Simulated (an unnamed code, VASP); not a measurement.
## GeSe: VASP beside the unnamed code

```
CELL_PARAMETERS angstrom
0.00000 2.80845 2.80845
2.80845 0.00000 2.80845
2.80845 2.80845 0.00000
ATOMIC_POSITIONS crystal
Se 0.50000 0.50000 0.50000
Ge 0.00000 0.00000 0.00000
```

Measurements of this composition are mostly on another form, of space group No. 62.

Alike in both runs: task single point; functional PBE; k mesh 5 × 5 × 5; occupations fermi-dirac, width 0.03 eV; no spin polarisation.

|  | VASP | unnamed code |
| --- | --- | --- |
| version | VASP 6.6.1 | unnamed code |
| potentials or method | VASP PAW PBE potentials, release 64 (Se, Ge_d), cutoff 520 eV | all-electron LAPW, scalar-relativistic |

VASP gave:

| Property | Result |
| --- | --- |
| gap on the k mesh at the Fermi level (eV) | 1.06 |
| least direct gap on the mesh (eV) | 1.06 |
| pressure (GPa) | 1.5 |

Q: What did the unnamed code give for the same quantities?

A: gap on the k mesh at the Fermi level (eV): 1.07; least direct gap on the mesh (eV): 1.07; pressure (GPa): 1.4.

The unnamed code ran all-electron here, so the differences hold the error of VASP's frozen core and of both bases.

How long it took:

- unnamed code: 2.7 s of wall time on 1 thread of an Arm Neoverse V1, started by `dft run input.yaml --threads 1 --pin off --max-ram 2560MiB --backend cpu --events-out ev --progress --plain --runs-dir out`.

Each time is that of a single run on a shared host, so it is rough. A time includes anything else that the run computed. The unnamed code was a development build. These times show the scale of the cost.
